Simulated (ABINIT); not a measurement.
Li2Se:

```
Se Li
1.0
     0.00000    3.00250    3.00250
     3.00250    0.00000    3.00250
     3.00250    3.00250    0.00000
Se Li
1 2
Direct
  0.00000 0.00000 0.00000
  0.75000 0.75000 0.75000
  0.25000 0.25000 0.25000
```

Base run:

| Quantity | Value |
| --- | --- |
| Program | ABINIT 10.8.3 (patched build) |
| Functional | LDA |
| Potentials or basis | PseudoDojo NC SR LDA v0.4.1 standard |
| Cutoff | 1088 eV |
| k mesh | 6 × 6 × 6 |
| Occupations | fermi-dirac, width 0.05 eV |
| Spin | no spin polarisation |

Its results: band gap on the k mesh 2.81 eV, indirect (least direct gap 3.19 eV); pressure -2.7 GPa.

The run is repeated on the same cell with these changes: functional from LDA to PBE; potentials or basis from PseudoDojo NC SR LDA v0.4.1 standard to PseudoDojo NC SR PBE v0.4.1 standard. What comes out?

Band gap on the k mesh 2.98 eV, indirect (least direct gap 3.38 eV); pressure -0.1 GPa.

A k mesh can miss the band edges.

Not every run made on this cell is shown here.

Wall-clock times with 3 atoms in the input: LDA single point, 34 s; PBE single point, 36 s. They ran on one thread of Arm Neoverse V1. Launch command: `abinit run.abi > log 2>&1`. The times give a sense of scale, and aren't a controlled comparison. The hosts were shared with other jobs, which can slow a run.
